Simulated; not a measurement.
The cell is a 10-atom cell of Ga2Se3 (Cc) from a materials database; cell and atoms were relaxed with r2SCAN. Space group Cc (No. 9), monoclinic; a = 6.723 Å, b = 11.815 Å, c = 6.693 Å, β = 108.6° in the conventional setting, 25.19 Å³ an atom. Around Ga lie 4 Se at 2.35–2.47 Å; around Ga lie 4 Se at 2.34–2.46 Å; around Se lie 3 Ga at 2.46 Å; around Se lie 2 Ga at 2.34–2.35 Å; around Se lie 3 Ga at 2.45–2.47 Å.

The questions ask for values computed with a plane-wave code on this geometry. Spin-unpolarised throughout; all numbers are computed.

Problem. Is there a gap with PBE, and of what kind?

Solution. PBE gives a direct gap of 1.18 eV at Γ.

Problem. What does LDA give for the gap (4×4×4 mesh)?

Solution. LDA gives a direct gap of 0.97 eV at Γ. The gap differs by -0.21 eV from PBE's.

Problem. Estimate the gap with r2SCAN on 4×4×4.

Solution. r2SCAN gives a direct gap of 1.62 eV at Γ. The gap differs by +0.44 eV from PBE's.

Problem. What does PBE0 give for the gap (4×4×2 mesh)?

Solution. The PBE0 gap is direct at Γ: 2.77 eV. The gap differs by +1.59 eV from PBE's.

Problem. How does the gap change from PBE to LC-ωPBE (4×4×2)?

Solution. With LC-ωPBE the gap is 6.75 eV and direct, at Γ. The gap differs by +5.57 eV from PBE's.

Problem. Order these levels by the gap that they give, smallest first.
A. r2SCAN
B. LC-ωPBE
C. PBE0
D. DDH-PBE0
E. PBE
F. LDA
G. HSE06

Solution. F (0.97 eV), E (1.18 eV), A (1.62 eV), D (1.96 eV), G (2.11 eV), C (2.77 eV), B (6.75 eV).

Spin-orbit coupling is left out.

The meshes of the hybrids are coarse, so their gaps aren't converged to the digits shown.

Timing: 10 timed runs behind this (inputs of 10 atoms; 1 unconverged or failed) lasted 29 s to 6.2 min of wall time each (median 2.3 min), on 2 threads of AMD EPYC 7R13 (Zen 3), plus one NVIDIA H100 GPU for 4 of the runs. For example: LDA single point, 29 s on 2 threads; r2SCAN single point, 52 s on 2 threads; HSE06 single point, 2.7 min on one NVIDIA H100 GPU, with 2 threads; r2SCAN relaxation, 3.4 min on 2 threads. This isn't a like-for-like benchmark. The hosts were shared, and the program was a development build.
